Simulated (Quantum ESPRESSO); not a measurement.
# V (P6_3/mmc) in Quantum ESPRESSO: further runs, part 2 of 2

Quantum ESPRESSO 7.5. Earlier steps stand in the parts before.

## Step 4: Single point, PBEsol+U, collinear spin, antiferromagnetic start

pw.in reads:

```
&CONTROL
  calculation = 'scf'
  prefix = 'pwscf'
  outdir = './tmp'
  pseudo_dir = './pseudo'
  tprnfor = .true.
  tstress = .true.
  disk_io = 'nowf'
/
&SYSTEM
  ibrav = 0
  nat = 2
  ntyp = 2
  ecutwfc = 45
  ecutrho = 360
  nbnd = 23
  occupations = 'smearing'
  smearing = 'fd'
  degauss = 0.00367493
  nspin = 2
  starting_magnetization(1) = 0.1538
  starting_magnetization(2) = -0.1538
/
&ELECTRONS
  conv_thr = 4d-10
  electron_maxstep = 120
  mixing_beta = 0.3
/
ATOMIC_SPECIES
V1    50.9415 v_pbesol_v1.4.uspp.F.UPF
V2    50.9415 v_pbesol_v1.4.uspp.F.UPF
CELL_PARAMETERS bohr
   4.9214026021    0.0000000000    0.0000000000
  -2.4607013009    4.2620596755    0.0000000000
   0.0000000000    0.0000000000    8.9258114346
ATOMIC_POSITIONS bohr
V1    -0.0000000002    2.8413731172    2.2314528586
V2     2.4607013013    1.4206865584    6.6943585759
K_POINTS automatic
12 12 6 0 0 0
HUBBARD {ortho-atomic}
U V1-3d 3.0
U V2-3d 3.0
```

Potentials or basis: GBRV 1.5 PBEsol.

Started as:

```console
OMP_NUM_THREADS=1 mpirun -n 2 pw.x -nk 2 -in pw.in > pw.out
```

pw.out:

```text
This program is part of the open-source Quantum ESPRESSO suite
     for quantum simulation of materials; please cite
[... 13 lines left out ...]
     --------------------
     sticks:   dense  smooth     PW     G-vecs:    dense   smooth      PW
     Sum         595     301     91                21551     7671    1371

     Using Slab Decomposition

     bravais-lattice index     =            0
     lattice parameter (alat)  =       4.9214  a.u.
     unit-cell volume          =     187.2217 (a.u.)^3
     number of atoms/cell      =            2
     number of atomic types    =            2
     number of electrons       =        26.00
     number of Kohn-Sham states=           23
     kinetic-energy cutoff     =      45.0000  Ry
     charge density cutoff     =     360.0000  Ry
     scf convergence threshold =      4.0E-10
     mixing beta               =       0.3000
     number of iterations used =            8  plain     mixing
     Exchange-correlation= SLA  PW   PSX  PSC
                           (   1   4  10   8   0   0   0)
     Hubbard projectors: ortho-atomic
     Hubbard parameters of DFT+U (Dudarev formulation) in eV:
     U(V1-3d) =  3.0000
     U(V2-3d) =  3.0000

     Internal variables: lda_plus_u =T, lda_plus_u_kind = 0

     Internal variables: orbital_resolved =F, hub_pot_fix =F, apply_U = F

     celldm(1)=   4.921403  celldm(2)=   0.000000  celldm(3)=   0.000000
     celldm(4)=   0.000000  celldm(5)=   0.000000  celldm(6)=   0.000000

     crystal axes: (cart. coord. in units of alat)
               a(1) = (   1.000000   0.000000   0.000000 )
               a(2) = (  -0.500000   0.866025   0.000000 )
               a(3) = (   0.000000   0.000000   1.813672 )

     reciprocal axes: (cart. coord. in units 2 pi/alat)
               b(1) = (  1.000000  0.577350 -0.000000 )
               b(2) = (  0.000000  1.154701  0.000000 )
               b(3) = (  0.000000 -0.000000  0.551368 )

     PseudoPot. # 1 for V  read from file:
     v_pbesol_v1.4.uspp.F.UPF
     Pseudo is Ultrasoft + core correction, Zval = 13.0
     Generated by new atomic code, or converted to UPF format
     Using radial grid of  853 points,  6 beta functions with:
                l(1) =   0
                l(2) =   0
                l(3) =   1
                l(4) =   1
                l(5) =   2
                l(6) =   2
     Q(r) pseudized with  8 coefficients,  rinner =    1.100   1.100   1.100
                                                       1.100   1.100

     PseudoPot. # 2 for V  read from file:
     v_pbesol_v1.4.uspp.F.UPF
     Pseudo is Ultrasoft + core correction, Zval = 13.0
     Generated by new atomic code, or converted to UPF format
[... 262 lines left out ...]
      -0.000 -0.000  0.855  0.519  0.000
      -0.000 -0.000  0.519 -0.855  0.000
     occupation matrix ns (before diag.):
       0.701  0.000  0.000  0.000  0.000
       0.000  0.573  0.000 -0.000 -0.000
       0.000  0.000  0.573  0.000  0.000
       0.000 -0.000  0.000  0.624 -0.000
       0.000 -0.000  0.000 -0.000  0.624

     Number of occupied Hubbard levels =    7.7679

     Threshold (ethr) on eigenvalues was too large:
     Diagonalizing with lowered threshold

     Davidson diagonalization with overlap
     ethr =  2.64E-04,  avg # of iterations =  1.2

     negative rho (up, down):  7.618E-04 7.618E-04
[... 643 lines left out ...]
     iteration # 55     ecut=    45.00 Ry     beta= 0.30
     Davidson diagonalization with overlap
     ethr =  2.70E-12,  avg # of iterations =  2.1

     negative rho (up, down):  1.396E-03 1.396E-03

     Magnetic moment per site  (integrated on atomic sphere of radius R)
     atom   1 (R=0.412)  charge= 11.3567  magn=  2.4048
     atom   2 (R=0.412)  charge= 11.3567  magn= -2.4050

     End of self-consistent calculation

     =================== HUBBARD OCCUPATIONS ===================
     ------------------------ ATOM    1 ------------------------
     Tr[ns(  1)] (up, down, total) =   3.43795  0.55655  3.99450
     Atomic magnetic moment for atom   1 =   2.88141
     SPIN  1
     eigenvalues:
       0.619  0.619  0.704  0.704  0.792
     eigenvectors (columns):
       0.000 -0.000 -0.000  0.000  1.000
      -0.823  0.568 -0.000 -0.000  0.000
       0.568  0.823  0.000 -0.000  0.000
      -0.000 -0.000  0.863  0.505  0.000
      -0.000 -0.000  0.505 -0.863  0.000
     occupation matrix ns (before diag.):
       0.792  0.000  0.000  0.000  0.000
       0.000  0.619  0.000 -0.000 -0.000
[... 39 lines left out ...]
     eigenvectors (columns):
       0.000 -0.000 -0.000  0.000  1.000
      -0.823  0.568 -0.000 -0.000  0.000
       0.568  0.823  0.000 -0.000  0.000
      -0.000 -0.000  0.863  0.505  0.000
      -0.000 -0.000  0.505 -0.863  0.000
     occupation matrix ns (before diag.):
       0.792  0.000  0.000  0.000  0.000
       0.000  0.619  0.000 -0.000 -0.000
       0.000  0.000  0.619  0.000  0.000
       0.000 -0.000  0.000  0.704 -0.000
       0.000 -0.000  0.000 -0.000  0.704

     Number of occupied Hubbard levels =    7.9890

     Number of k-points >= 100: set verbosity='high' to print the bands.

     the Fermi energy is    16.9347 ev

!    total energy              =    -289.43255076 Ry
     estimated scf accuracy    <          1.8E-10 Ry
     smearing contrib. (-TS)   =      -0.00147528 Ry
     internal energy E=F+TS    =    -289.43107547 Ry

     The total energy is F=E-TS. E is the sum of the following terms:
     one-electron contribution =     -96.78704812 Ry
     hartree contribution      =      60.93629436 Ry
     xc contribution           =     -39.28968106 Ry
     ewald contribution        =    -214.63165597 Ry
     Hubbard energy            =       0.34101531 Ry

     total magnetization       =    -0.00 Bohr mag/cell
     absolute magnetization    =     5.65 Bohr mag/cell

     convergence has been achieved in  55 iterations

     negative rho (up, down):  1.396E-03 1.396E-03

     Forces acting on atoms (cartesian axes, Ry/au):

     atom    1 type  1   force =    -0.00000000   -0.00000000    0.00000000
     atom    2 type  2   force =     0.00000000    0.00000000    0.00000000

     Total force =     0.000000     Total SCF correction =     0.000000

     Computing stress (Cartesian axis) and pressure

     negative rho (up, down):  1.396E-03 1.396E-03
          total   stress  (Ry/bohr**3)                   (kbar)     P=      287.49
   0.00286667  -0.00000000  -0.00000000          421.70       -0.00       -0.00
  -0.00000000   0.00286667  -0.00000000           -0.00      421.70       -0.00
  -0.00000000  -0.00000000   0.00012960           -0.00       -0.00       19.06

=------------------------------------------------------------------------------=
   JOB DONE.
=------------------------------------------------------------------------------=
```

Run time: 79 s. Hardware: 2 MPI ranks of Intel Xeon 6975P-C (Granite Rapids), shared host; peak memory 0.26 GiB.

What came out:

```yaml
Free_energy: -3937.9305 eV
Pressure: 28.7 GPa
Band_gap_on_the_k_mesh: none (metal or under the smearing width)
Net_moment: 0.00 μB per cell
Absolute_moment: 5.65 μB per cell
Site_moments: V +2.40, -2.41 μB
Valence_electrons_inside_the_program's_atomic_spheres: V 11.36
```

Stress tensor (GPa, compression positive):
```
42.17  0.00  0.00
 0.00 42.17  0.00
 0.00  0.00  1.91
```

Levels at points of the mesh, in eV from the Fermi level:
Spin up:
| k point | band 9 | band 10 | band 11 | band 12 | band 13 | band 14 | band 15 | band 16 | band 17 | band 18 |
| --- | --- | --- | --- | --- | --- | --- | --- | --- | --- | --- |
| (0.00, 0.00, 0.00) | -7.58 | -4.46 | -1.47 | -1.47 | -0.80 | 0.22 | 0.84 | 0.84 | 2.77 | 2.77 |
| (0.00, 0.00, -0.50) | -6.48 | -5.00 | -2.78 | -1.50 | -1.50 | 0.75 | 0.77 | 0.77 | 2.94 | 2.94 |
| (0.00, -0.50, 0.00) | -4.70 | -3.39 | -2.27 | -0.84 | -0.05 | 0.46 | 0.99 | 1.74 | 4.33 | 4.43 |
| (0.00, -0.50, -0.50) | -4.68 | -3.80 | -2.23 | -0.35 | 0.21 | 0.51 | 1.74 | 2.25 | 3.15 | 3.76 |
Spin down:
| k point | band 10 | band 11 | band 12 | band 13 | band 14 | band 15 | band 16 | band 17 |
| --- | --- | --- | --- | --- | --- | --- | --- | --- |
| (0.00, 0.00, 0.00) | -4.46 | -1.47 | -1.47 | -0.80 | 0.22 | 0.84 | 0.84 | 2.77 |
| (0.00, 0.00, -0.50) | -5.00 | -2.78 | -1.50 | -1.50 | 0.75 | 0.77 | 0.77 | 2.94 |
| (0.00, -0.50, 0.00) | -3.40 | -2.27 | -0.84 | -0.05 | 0.46 | 0.99 | 1.74 | 4.33 |
| (0.00, -0.50, -0.50) | -3.80 | -2.23 | -0.35 | 0.21 | 0.51 | 1.74 | 2.25 | 3.15 |

Eigenvalues of the final occupation matrices:
```tsv
site	spin	trace	eigenvalues
V1 1 3d	1	3.44	0.62 0.62 0.70 0.70 0.79
V1 1 3d	2	0.56	0.09 0.09 0.11 0.13 0.13
V2 2 3d	1	0.56	0.09 0.09 0.11 0.13 0.13
V2 2 3d	2	3.44	0.62 0.62 0.70 0.70 0.79
```

Caveat: the pressure on the cell as given is tens of GPa; the U is typed as a test and isn't derived for this compound. The state reached can hang on the start; a lower one may exist.

## Step 5: Single point, PBEsol+U, collinear spin, antiferromagnetic start

pw.in: that of step 4 with these lines changed.

```diff
@@ -41,3 +41,3 @@
 HUBBARD {ortho-atomic}
-U V1-3d 3.0
-U V2-3d 3.0
+U V1-3d 4.0
+U V2-3d 4.0
```

Started as:

```console
OMP_NUM_THREADS=1 mpirun -n 2 pw.x -nk 2 -in pw.in > pw.out
```

Wall time 25 s (2 MPI ranks of Intel Xeon 6975P-C (Granite Rapids), shared host); peak memory 0.26 GiB.

The run converged. Its results:

- Free energy: -3936.5791 eV
- Pressure: 40.1 GPa
- Band gap on the k mesh: none (metal or under the smearing width)
- Net moment: 0.00 μB per cell
- Absolute moment: 6.71 μB per cell
- Site moments: V +2.82, -2.82 μB
- Valence electrons inside the program's atomic spheres: V 11.40

Stress tensor (GPa, compression positive):
```
54.92  0.00  0.00
 0.00 54.92  0.00
 0.00  0.00 10.55
```

Levels at points of the mesh, in eV from the Fermi level:
Spin up:
```csv
k point,band 11,band 12,band 13,band 14,band 15,band 16
"(0.00, 0.00, 0.00)",-1.64,-1.64,-0.70,0.58,0.58,1.06
"(0.00, 0.00, -0.50)",-2.96,-1.66,-1.66,0.55,0.55,1.77
"(0.00, -0.50, 0.00)",-2.18,-0.59,-0.26,1.26,1.67,1.75
"(0.00, -0.50, -0.50)",-2.11,-0.09,0.55,0.60,1.66,2.70
```
Spin down:
```tsv
k point	band 10	band 11	band 12	band 13	band 14	band 15	band 16	band 17
(0.00, 0.00, 0.00)	-4.61	-1.64	-1.64	-0.70	0.58	0.58	1.06	3.88
(0.00, 0.00, -0.50)	-4.71	-2.96	-1.66	-1.66	0.55	0.55	1.77	4.00
(0.00, -0.50, 0.00)	-3.68	-2.18	-0.59	-0.26	1.26	1.67	1.75	4.79
(0.00, -0.50, -0.50)	-4.04	-2.11	-0.09	0.55	0.60	1.66	2.70	3.57
```

Eigenvalues of the final occupation matrices:
| site | spin | trace | eigenvalues |
| --- | --- | --- | --- |
| V1 1 3d | 1 | 3.70 | 0.71 0.71 0.72 0.72 0.84 |
| V1 1 3d | 2 | 0.32 | 0.04 0.04 0.06 0.09 0.09 |
| V2 2 3d | 1 | 0.32 | 0.04 0.04 0.06 0.09 0.09 |
| V2 2 3d | 2 | 3.70 | 0.71 0.71 0.72 0.72 0.84 |

Caveat: the pressure on the cell as given is tens of GPa; the U is typed as a test and isn't derived for this compound.

## Step 6: Single point, PBEsol+U, collinear spin, antiferromagnetic start

pw.in: that of step 5 with these lines changed.

```diff
@@ -41,3 +41,3 @@
 HUBBARD {ortho-atomic}
-U V1-3d 4.0
-U V2-3d 4.0
+U V1-3d 5.0
+U V2-3d 5.0
```

Potentials or basis: GBRV 1.5 PBEsol.

Started as:

```console
OMP_NUM_THREADS=1 mpirun -n 2 pw.x -nk 2 -in pw.in > pw.out
```

Run time: 23 s. Hardware: 2 MPI ranks of Intel Xeon 6975P-C (Granite Rapids), shared host; peak memory 0.26 GiB.

The run converged. Its results:

* Free energy: -3935.3940 eV
* Pressure: 44.6 GPa
* Band gap on the k mesh: none (metal or under the smearing width)
* Net moment: 0.00 μB per cell
* Absolute moment: 7.06 μB per cell
* Site moments: V +2.96, -2.96 μB
* Valence electrons inside the program's atomic spheres: V 11.43

Stress tensor (GPa, compression positive):
```
58.05  0.00  0.00
 0.00 58.05  0.00
 0.00  0.00 17.80
```

Levels at points of the mesh, in eV from the Fermi level:
Spin up:
| k point | band 9 | band 10 | band 11 | band 12 | band 13 | band 14 | band 15 | band 16 | band 17 | band 18 |
| --- | --- | --- | --- | --- | --- | --- | --- | --- | --- | --- |
| (0.00, 0.00, 0.00) | -7.45 | -4.73 | -1.66 | -1.66 | -0.54 | 0.51 | 0.51 | 1.67 | 4.75 | 4.75 |
| (0.00, 0.00, -0.50) | -6.64 | -4.48 | -3.10 | -1.68 | -1.68 | 0.49 | 0.49 | 2.55 | 4.85 | 4.85 |
| (0.00, -0.50, 0.00) | -5.01 | -3.77 | -2.23 | -0.31 | -0.29 | 1.68 | 1.96 | 2.42 | 5.07 | 6.26 |
| (0.00, -0.50, -0.50) | -4.97 | -4.12 | -2.08 | -0.18 | 0.74 | 1.31 | 1.68 | 3.06 | 4.01 | 5.76 |
Spin down:
| k point | band 10 | band 11 | band 12 | band 13 | band 14 | band 15 | band 16 | band 17 |
| --- | --- | --- | --- | --- | --- | --- | --- | --- |
| (0.00, 0.00, 0.00) | -4.73 | -1.66 | -1.66 | -0.54 | 0.51 | 0.51 | 1.67 | 4.75 |
| (0.00, 0.00, -0.50) | -4.48 | -3.10 | -1.68 | -1.68 | 0.49 | 0.49 | 2.55 | 4.85 |
| (0.00, -0.50, 0.00) | -3.77 | -2.23 | -0.31 | -0.29 | 1.68 | 1.96 | 2.42 | 5.07 |
| (0.00, -0.50, -0.50) | -4.12 | -2.08 | -0.18 | 0.74 | 1.31 | 1.68 | 3.06 | 4.01 |

Eigenvalues of the final occupation matrices:
| site | spin | trace | eigenvalues |
| --- | --- | --- | --- |
| V1 1 3d | 1 | 3.80 | 0.73 0.73 0.74 0.74 0.87 |
| V1 1 3d | 2 | 0.25 | 0.03 0.03 0.05 0.07 0.07 |
| V2 2 3d | 1 | 0.25 | 0.03 0.03 0.05 0.07 0.07 |
| V2 2 3d | 2 | 3.80 | 0.73 0.73 0.74 0.74 0.87 |

Caveat: the pressure on the cell as given is tens of GPa; the U is typed as a test and isn't derived for this compound. The state reached can hang on the start; a lower one may exist.

## Step 7: Single point, PBEsol+U, collinear spin, antiferromagnetic start

pw.in: that of step 6 with these lines changed.

```diff
@@ -41,3 +41,3 @@
 HUBBARD {ortho-atomic}
-U V1-3d 5.0
-U V2-3d 5.0
+U V1-3d 6.0
+U V2-3d 6.0
```

Started as:

```console
OMP_NUM_THREADS=1 mpirun -n 2 pw.x -nk 2 -in pw.in > pw.out
```

It took 24 s on 2 MPI ranks of Intel Xeon 6975P-C (Granite Rapids), shared host; peak memory 0.26 GiB.

Results (log left out):

| Quantity | Value |
| --- | --- |
| Free energy | -3934.3080 eV |
| Pressure | 47.7 GPa |
| Band gap on the k mesh | none (metal or under the smearing width) |
| Net moment | 0.00 μB per cell |
| Absolute moment | 7.29 μB per cell |
| Site moments | V +3.06, -3.06 μB |
| Valence electrons inside the program's atomic spheres | V 11.45 |

Stress tensor (GPa, compression positive):
```
59.68  0.00  0.00
 0.00 59.68  0.00
 0.00  0.00 23.84
```

Levels at points of the mesh, in eV from the Fermi level:
Spin up:
```csv
k point,band 11,band 12,band 13,band 14,band 15,band 16
"(0.00, 0.00, 0.00)",-1.63,-1.63,-0.34,0.46,0.46,2.28
"(0.00, 0.00, -0.50)",-3.18,-1.64,-1.64,0.44,0.44,3.33
"(0.00, -0.50, 0.00)",-2.29,-0.35,0.05,1.75,2.69,3.12
"(0.00, -0.50, -0.50)",-2.06,-0.25,1.00,1.75,1.98,3.46
```
Spin down:
| k point | band 10 | band 11 | band 12 | band 13 | band 14 | band 15 | band 16 | band 17 |
| --- | --- | --- | --- | --- | --- | --- | --- | --- |
| (0.00, 0.00, 0.00) | -4.81 | -1.63 | -1.63 | -0.34 | 0.46 | 0.46 | 2.28 | 5.63 |
| (0.00, 0.00, -0.50) | -4.24 | -3.18 | -1.64 | -1.64 | 0.44 | 0.44 | 3.33 | 5.73 |
| (0.00, -0.50, 0.00) | -3.85 | -2.29 | -0.35 | 0.05 | 1.75 | 2.69 | 3.12 | 5.37 |
| (0.00, -0.50, -0.50) | -4.18 | -2.06 | -0.25 | 1.00 | 1.75 | 1.98 | 3.46 | 4.52 |

Eigenvalues of the final occupation matrices:
```tsv
site	spin	trace	eigenvalues
V1 1 3d	1	3.88	0.73 0.73 0.76 0.76 0.89
V1 1 3d	2	0.20	0.02 0.02 0.04 0.06 0.06
V2 2 3d	1	0.20	0.02 0.02 0.04 0.06 0.06
V2 2 3d	2	3.88	0.73 0.73 0.76 0.76 0.89
```

Caveat: the pressure on the cell as given is tens of GPa; the U is typed as a test and isn't derived for this compound. The state reached can hang on the start; a lower one may exist.

## Step 8: The runs side by side

| U | gap on the mesh (eV) | pressure (GPa) | moment (μB) |
| --- | --- | --- | --- |
| V d U = 1 eV | none | -6.5 | 0.00 |
| V d U = 2 eV | none | -0.1 | 0.00 |
| V d U = 3 eV | none | 28.7 | 0.00 |
| V d U = 4 eV | none | 40.1 | 0.00 |
| V d U = 5 eV | none | 44.6 | 0.00 |
| V d U = 6 eV | none | 47.7 | 0.00 |

Alike in all rows: task single point; level PBEsol+U; potentials or basis GBRV 1.5 PBEsol; spin collinear, antiferromagnetic start; cell as given; k mesh 12 × 12 × 6; cutoff (eV) 612; smearing fermi-dirac 0.05 eV.

Every run on the cell as given and a fine mesh finds a metal.

Caveats: the U is typed as a test and isn't derived for this compound; the pressure on the cell as given is tens of GPa (some runs).

Absolute energies hang on the potentials; compare differences alone.
